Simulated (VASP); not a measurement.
GaAs, 2 atoms in the cell. Symmetry: Imm2, No. 44, orthorhombic system. The conventional cell has a = 4.956 Å, b = 5.263 Å, c = 2.970 Å, α = 90.00°, β = 90.00°, γ = 90.00°. As (site symmetry mm2) has 4 Ga at 2.67 to 2.69 Å and 2 As at 2.97 Å as nearest neighbours. Ga (site symmetry mm2) is surrounded by 4 As at 2.67 to 2.69 Å and 2 Ga at 2.97 Å. Measurements of this composition are mostly on another form, of space group No. 216.

```yaml
Program: VASP 6.6.1
Task: single point
Functional: PBE
Potentials_or_basis: VASP PAW PBE potentials, release 64 (As_GW, Ga_d_GW)
Cutoff: 500 eV
k_mesh: 5 × 5 × 5
Occupations: gaussian, width 0.02 eV
Spin: no spin polarisation
Further_INCAR_settings: ALGO = Normal; EDIFF = 1e-06
```

Potentials or basis: VASP PAW PBE potentials, release 64 (As_GW, Ga_d_GW).

Run with:

```console
$ cat potpaw_PBE.64/As_GW/POTCAR potpaw_PBE.64/Ga_d_GW/POTCAR > POTCAR
$ mpirun -np 1 vasp_std > vasp.out
```

Hardware: 1 thread of Intel(R) Xeon(R) Platinum 8375C CPU @ 2.90GHz (Ice Lake) (shared host).

Problem. Estimate the wall time of this run.

Solution. It took 15 s on 1 thread of Intel(R) Xeon(R) Platinum 8375C CPU @ 2.90GHz (Ice Lake), on a shared host, peak memory 0.16 GiB. Counts: scf iterations 11, k points 27.
